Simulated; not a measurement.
Runs of the program on In2Au. It takes space group Fm-3m (No. 225, cubic). Conventional cell: a = 6.502 Å, b = 6.502 Å, c = 6.502 Å, α = 90.00°, β = 90.00°, γ = 90.00°. Around Au (site symmetry m-3m) lie 8 In at 2.82 Å. Around In (site symmetry -43m) lie 4 Au at 2.82 Å.

| task | level | cell | k mesh | cutoff (eV) | mesh quality | gap on the mesh (eV) | pressure (GPa) |
| --- | --- | --- | --- | --- | --- | --- | --- |
| projected density of states | PBE0 | as given | 4 × 4 × 4 | 420 | coarse | none | 3.0 |
| projected density of states | LDA | as given | 4 × 4 × 4 | 420 | coarse | none | -1.2 |
| single point | PBEsol | atoms moved at random, drawn with an rms of 0.05 Å | 7 × 7 × 7 | 420 | not flagged | none | 1.8 |
| projected density of states | HSE06 | as given | 4 × 4 × 4 | 420 | coarse | none | 3.1 |
| single point | PBEsol | as given | 7 × 7 × 7 | 420 | not flagged | none | 1.5 |
| projected density of states | PBEsol | as given | 4 × 4 × 4 | 420 | coarse | none | (a) |
| projected density of states | r2SCAN | as given | 4 × 4 × 4 | 500 | coarse | none | (b) |

Alike in all rows: potentials or basis built-in PAW; no spin polarisation; smearing fermi-dirac 0.05 eV.

**Question.** Estimate the missing entries.

**Answer.** (a) 1.2; (b) 2.7.

Caveats: some runs use coarse meshes; the PAW data sets come from PBE, with cores solved anew for the run's functional, which leaves a small shift of forces and pressure; the thresholds are loose for stress (some runs).

A k mesh can miss the band edges, and the runs leave out spin-orbit coupling on Au, In.

A gap of «none» marks a metal or a gap under the smearing width.

Time and hardware: 7 timed runs behind this (inputs of 3 atoms) took 1.5 to 19 s of wall time each (median 3.9 s), on 1 to 2 threads of Arm Neoverse V1 or Intel Xeon at 2.3 GHz. Launch command of the longest: `dft run input.yaml --threads 2 --pin off --max-ram 5632MiB --backend cpu --events-out ev --progress --plain --runs-dir out`. The hosts were shared with other jobs. The program was a development build.
